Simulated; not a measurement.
Crystal: SnAs.

```
Sn As
1.0
     0.00000    2.84050    2.84050
     2.84050    0.00000    2.84050
     2.84050    2.84050    0.00000
Sn As
1 1
Direct
  0.00000 0.00000 0.00000
  0.50000 0.50000 0.50000
```

Program: an electronic-structure code. Alike in all runs: potentials or basis built-in PAW; cell as given; k mesh 8 × 8 × 8; smearing fermi-dirac 0.05 eV. Hardware: 2 threads of AMD EPYC 7R13 Processor (Zen 3), on a shared host.

**Question.** Order these runs on this cell by their wall time, lowest first.
A. task density of states; level PBEsol; spin off; cutoff (eV) 420
B. task band structure; level PBEsol; spin SOC, no magnetisation; cutoff (eV) 420; points for each segment of the path 14
C. task band structure; level r2SCAN; spin off; cutoff (eV) 500; points for each segment of the path 14

**Answer.** A (1.6 s), C (3.8 s), B (20 s).

Caveats: spin-orbit coupling is left out, which moves the levels of the heavy elements (some runs).
